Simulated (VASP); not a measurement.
A run of VASP 6.6.1 is set up as follows.

INCAR

```
SYSTEM = YbAs
ALGO = Fast
EDIFF = 1E-6
ENCUT = 520
GGA = PE
ISIF = 2
ISMEAR = 0
LASPH = .TRUE.
LCHARG = .FALSE.
LREAL = .FALSE.
LWAVE = .FALSE.
NBANDS = 22
NELM = 80
PREC = Accurate
SIGMA = 0.1
```

The input KPOINTS:

```
k-points
0
G
  7 7 7
  0 0 0
```

Contents of POSCAR:

```
YbAs
1.0
    0.0000000000      2.8250576916      2.8250576916
    2.8250576916      0.0000000000      2.8250576916
    2.8250576916      2.8250576916      0.0000000000
Yb As
1 1
Direct
    0.0000000000      0.0000000000      0.0000000000
    0.5000000000      0.5000000000      0.5000000000
```

Potentials or basis: VASP PAW PBE potentials, release 64 (Yb, As).

Command:

```bash
$ cat potpaw_PBE.64/Yb/POTCAR potpaw_PBE.64/As/POTCAR > POTCAR
$ mpirun -np 1 vasp_std > vasp.out
```

Question: Predict the pressure.

Answer: 6.3 GPa.

Question: Predict the band gap on the k mesh.

Answer: None (metal or under the smearing width).

Caveat: without U or exact exchange the f levels are misplaced, which can shift volumes. Spin polarisation is off, so any magnetic state and its effect on volume and gap are missing.

Cost: the PBE single point behind this (2 atoms in its input) took 80 s on one MPI rank of Intel Xeon Platinum 8259CL (Skylake/Cascade Lake). The host was shared with other jobs, which can slow a run.
